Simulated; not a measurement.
**BW: band structure with PBEsol**

The system is BW.

```
W B
1.0
     1.58091   -4.24112    0.00000
     1.58091    4.24112    0.00000
     0.00000    0.00000    3.09513
W B
2 2
Direct
  0.14461 0.85539 0.25000
  0.85539 0.14461 0.75000
  0.43898 0.56102 0.25000
  0.56102 0.43898 0.75000
```

The cell comes from a database or a generator and needn't be the stable form of this composition.

The cell isn't the ideal one: strain_z_fixed_volume = 0.

| Item | Value |
| --- | --- |
| Program | unnamed code |
| Task | band structure |
| Functional | PBEsol |
| Potentials or basis | all-electron LAPW, scalar-relativistic |
| Cutoff | 251 eV (chosen from the basis error) |
| Basis error allowed | 0.002 eV/atom |
| k mesh | 9 × 9 × 9 |
| Occupations | fermi-dirac, width 0.05 eV |
| Spin | no spin polarisation |

* Pressure: -3.9 GPa
* Largest force: 0.037 eV/Å
* Band gap along the path: none (metal or under the smearing width)

Forces in eV/Å, atoms in the order of the input:
```
W    0.000 -0.015  0.000
W    0.000  0.015  0.000
B    0.000  0.037  0.000
B    0.000 -0.037  0.000
```

Stress tensor (GPa, compression positive):
```
-3.90  0.00  0.00
 0.00 -3.74  0.00
 0.00  0.00 -3.98
```

Levels at the corners of the path, in eV from the Fermi level:
```csv
point,band 40,band 41,band 42,band 43,band 44,band 45,band 46,band 47
Γ,-4.57,-2.86,-1.33,-0.75,-0.04,1.14,1.14,2.21
X,-4.04,-2.54,-2.50,-1.56,-0.71,1.36,2.31,2.40
S,-4.40,-3.14,-2.47,-0.69,-0.09,1.35,1.44,2.37
R,-5.23,-3.19,-3.19,2.21,2.21,2.75,2.75,5.64
A,-5.09,-3.01,-3.01,1.54,1.54,2.64,2.64,5.33
Z,-5.20,-3.81,-3.81,2.14,2.14,2.39,2.39,3.30
Γ,-4.57,-2.86,-1.33,-0.75,-0.04,1.14,1.14,2.21
Y,-4.74,-3.66,-0.69,-0.24,0.79,0.89,2.03,2.09
```

Run time: 42 s on 2 threads of Arm Neoverse V2, on a shared host, peak memory 0.77 GiB.

Caveat: spin-orbit coupling is left out, which moves the levels of the heavy elements.
